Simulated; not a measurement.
The system is TiSi.

```
Ti Si
1.0
     3.79895    0.00000    0.00000
     0.00000    1.80670    2.13948
     0.00000   -1.80670    2.13948
Ti Si
1 1
Cartesian
  0.0000 0.0000 0.1919
  1.8995 0.0000 2.3819
```

The cell comes from a database or a generator and needn't be the stable form of this composition.

```yaml
Program: an electronic-structure code
Task: relaxation of cell and atoms
Functional: PBE
Dispersion: D4
Potentials_or_basis: built-in PAW
Cutoff: "420 eV (not typed: the program's choice for these potentials)"
k_mesh: 7 × 10 × 10
Occupations: fermi-dirac, width 0.05 eV
Spin: no spin polarisation
```

At the start: volume 14.68 Å³/atom.

**Question.** How do energy, volume and symmetry change on relaxing?

**Answer.** It ends after 7 steps and the volume is 14.20 Å³/atom (-3.3 %); space group Cmmm (No. 65, to 0.05 Å).

The path:
| step | energy change (eV) | largest force (eV/Å) | volume (Å³) |
| --- | --- | --- | --- |
| 1 | 0.0000 | 0.0440 | 29.37 |
| 2 | -0.0136 | 0.0402 | 28.27 |
| 3 | -0.0148 | 0.0290 | 28.40 |
| 4 | -0.0151 | 0.0012 | 28.43 |
| 5 | -0.0154 | 0.0023 | 28.39 |
| 6 | -0.0154 | 0.0000 | 28.40 |
| 7 | -0.0153 | 0.0000 | 28.40 |

Final structure:
```
CELL_PARAMETERS angstrom
3.79851 0.00000 0.00000
0.00000 1.79860 2.07845
0.00000 -1.79860 2.07845
ATOMIC_POSITIONS crystal
Ti 0.00000 0.05075 0.05075
Si 0.50000 0.55075 0.55075
```

Caveat: the plane-wave basis is chosen anew once the cell has moved, so the energies of steps on either side of that aren't comparable; pairwise dispersion overbinds metals, which lowers pressure and volume.

Timing: the PBE+D4 cell relaxation behind this (2 atoms in its input) took 20 s of wall time on 2 threads of Arm Neoverse V2, with a peak memory of 0.37 GiB. The command was `dft run input.yaml --threads 2 --pin off --max-ram 5632MiB --backend cpu --events-out ev --progress --plain --runs-dir out`. The host was shared with other jobs. The program was a development build.
